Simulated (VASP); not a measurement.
**CeAl under changes of volume**

One of the cells (25.279 Å³/atom); the others are scaled copies at fixed shape and fractional positions:

```
CELL_PARAMETERS angstrom
3.69769 0.00000 0.00000
0.00000 3.69769 0.00000
0.00000 0.00000 3.69769
ATOMIC_POSITIONS crystal
Ce 0.50000 0.50000 0.50000
Al 0.00000 0.00000 0.00000
```

The cell comes from a database or a generator and needn't be the stable form of this composition.

- Program: VASP 6.6.1
- Functional: PBE
- Potentials or basis: VASP PAW PBE potentials, release 64 (Ce, Al)
- Cutoff: 520 eV
- k mesh: 7 × 7 × 7
- Occupations: fermi-dirac, width 0.05 eV
- Spin: collinear spin, ferromagnetic start
- Starting moments: [1.0, 0.0] μB

| volume (Å³/atom) | energy over the lowest point (meV/atom) | pressure (GPa) | moment (μB per cell) |
| --- | --- | --- | --- |
| 23.296 | ? | ? | ? |
| 23.792 | 8.09 | 2.7 | 0.79 |
| 24.288 | 1.85 | 1.4 | 0.80 |
| 25.279 | 0.00 | -0.7 | 0.82 |
| 25.775 | 3.75 | -1.7 | 0.83 |
| 26.270 | 10.30 | -2.5 | 0.84 |

Question: What does the run at 23.296 Å³/atom give?

Answer: Energy over the lowest point 18.31 meV/atom; pressure 4.0 GPa; moment 0.79 μB per cell.

Worked out: A Birch-Murnaghan fit of order 3 (a polynomial in V^(-2/3)) to the other rows has its minimum at 24.92 Å³/atom with B0 = V·E''(V) = 53 GPa and B' = 3.5. It gives 18.31 meV/atom at 23.296 Å³/atom, against the run's 18.31, and -dE/dV = 4.0 GPa, against 4.0. A straight line through the other rows of the moment, of slope 0.0202 μB per Å³/atom, extrapolates to 0.78 μB, against the run's 0.79.

Energies are extrapolated to zero smearing.

Caveats: the magnetic or orbital state may not be the lowest; without U or exact exchange the f levels are misplaced, which can close gaps and shift moments and volumes.

Time and hardware: 6 timed runs behind this (PBE equation of state; inputs of 2 atoms) took 66 s to 1.7 min of wall time each (median 84 s), on one MPI rank of AMD EPYC 7R43 (Zen 3). Launch command: `mpirun -np 1 vasp_std > vasp.out`. The hosts were shared, so the times are rough.
